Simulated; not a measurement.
# Ta2C: zone-centre modes

Theory: DFT PBE, scalar-relativistic, plane waves, PAW. Plane waves to 420 eV; Γ-centred k mesh 18×18×10; Fermi-Dirac smearing of 0.15 eV. No spin polarisation. Phonons by linear response, acoustic sum rule imposed.

Equilibrium structure at this level:
```xyz
3
Lattice="3.1229 0.0000 0.0000 -1.5614 2.7045 0.0000 0.0000 0.0000 4.9609" Properties=species:S:1:pos:R:3 pbc="T T T"
Ta    0.0000    1.8030    1.2533
Ta    1.5614    0.9015    3.7076
C     0.0000    0.0000    0.0000
```

It was relaxed at this level from a measured cell (COD). In a metal, frequencies depend on the k mesh and the smearing, soft modes most. Spin–orbit coupling is left out, which matters for heavy elements.

Optical modes at Γ:
```tsv
frequency (cm⁻¹)	degeneracy
124	2
212	1
625	1
645	2
```

All 6 optical modes at Γ are real: no displacement of atoms at fixed cell lowers the energy to second order. Strains and modes at other wave vectors aren't tested by this run.

Time and hardware: the PBE phonon run behind this took 4.9 min on one thread of Intel Xeon Platinum 8488C (Sapphire Rapids), with a peak memory of 1.9 GiB. The host was shared with other jobs. The program was a development build.
